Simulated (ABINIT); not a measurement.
Crystal: TiSi.

```
Ti Si
1.0
     3.79895    0.00000    0.00000
     0.00000    1.80670    2.13948
     0.00000   -1.80670    2.13948
Ti Si
1 1
Cartesian
  0.0000 0.0000 0.1919
  1.8995 0.0000 2.3819
```

The cell comes from a database or a generator and needn't be the stable form of this composition.

- Program: ABINIT 10.8.3 (patched build)
- Task: relaxation of cell and atoms
- Functional: LDA
- Potentials or basis: PseudoDojo NC SR LDA v0.4.1 standard
- Cutoff: 1143 eV
- k mesh: 5 × 8 × 8
- Occupations: fermi-dirac, width 0.05 eV
- Spin: no spin polarisation

At the start: pressure -8.0 GPa; volume 14.68 Å³/atom.

Question: Where does the relaxation end?

Answer: Over 17 steps the energy falls by 26.4 meV/atom and the volume is 13.79 Å³/atom (-6.1 %); space group Cmmm (No. 65, to 0.05 Å).

Step by step:
```
step  energy change (eV)  largest force (eV/Å)  pressure (GPa)  volume (Å³)
   1              0.0000                0.0320           -7.98        29.37
   2             -0.0294                0.0405           -4.89        28.66
   3             -0.0472                0.0542            0.64        27.56
   4             -0.0484                0.0533            0.35        27.60
   5             -0.0517                0.0486           -0.12        27.62
   6             -0.0519                0.0468           -0.03        27.59
   7             -0.0519                0.0444            0.02        27.58
   8             -0.0521                0.0369            0.10        27.56
   9             -0.0523                0.0229            0.15        27.54
  10             -0.0526                0.0070            0.13        27.55
  11             -0.0527                0.0005            0.05        27.57
  12             -0.0527                0.0001            0.00        27.59
  13             -0.0527                0.0006           -0.01        27.59
  14             -0.0527                0.0013           -0.01        27.59
  15             -0.0527                0.0011           -0.01        27.59
  16             -0.0527                0.0004            0.00        27.59
  17             -0.0527                0.0000            0.00        27.59
```

Final structure:
```xyz
2
Lattice="3.7440 0.0000 0.0000 0.0000 1.7965 2.0506 0.0000 -1.7965 2.0506" Properties=species:S:1:pos:R:3 pbc="T T T"
Ti    0.0000    0.0000    0.2081
Si    1.8720    0.0000    2.2587
```

Cost: the LDA cell relaxation behind this (2 atoms in its input) needed 7 min on 4 MPI ranks of Intel Xeon Platinum 8259CL (Skylake/Cascade Lake). Command: `mpirun --bind-to none -np 4 abinit run.abi > log 2>&1`. The host was shared, so the time is rough.
